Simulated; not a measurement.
Crystal: PbO (Litharge).

```
CELL_PARAMETERS angstrom
3.99000 0.00000 0.00000
0.00000 3.99000 0.00000
0.00000 0.00000 5.01000
ATOMIC_POSITIONS crystal
Pb 0.50000 0.00000 0.76000
Pb 0.00000 0.50000 0.24000
O 0.50000 0.50000 0.00000
O 0.00000 0.00000 0.00000
```

Base run:

| Item | Value |
| --- | --- |
| Program | unnamed code |
| Functional | HSEsol |
| Potentials or basis | built-in PAW |
| Cutoff | 420 eV (not typed: the program's choice for these potentials) |
| k mesh | 4 × 4 × 3 |
| Occupations | fermi-dirac, width 0.05 eV |
| Spin | no spin polarisation |

Its results: band gap on the k mesh 1.75 eV, indirect (least direct gap 3.14 eV); pressure -3.6 GPa; largest force 0.854 eV/Å.

**Question.** The run is repeated on the same cell with these changes: functional from HSEsol to HSE06. What comes out?

**Answer.** Band gap on the k mesh 1.81 eV, indirect (least direct gap 3.21 eV); pressure -0.9 GPa; largest force 0.647 eV/Å.

Caveats: spin-orbit coupling is left out, which as a rule narrows the gap of such compounds by several tenths of an eV; the PAW data sets come from PBE, with cores solved anew for the run's functional, which leaves a small shift of forces and pressure; the thresholds are loose for stress.

Wall-clock times with 4 atoms in the input: HSEsol band structure, 7.3 min; HSE06 band structure, 7.6 min. They ran on 2 threads of Intel Xeon at 2.5 GHz (Skylake/Cascade Lake). Each time covers all that its run computed. The hosts were shared, so the times are rough. The program was a development build.
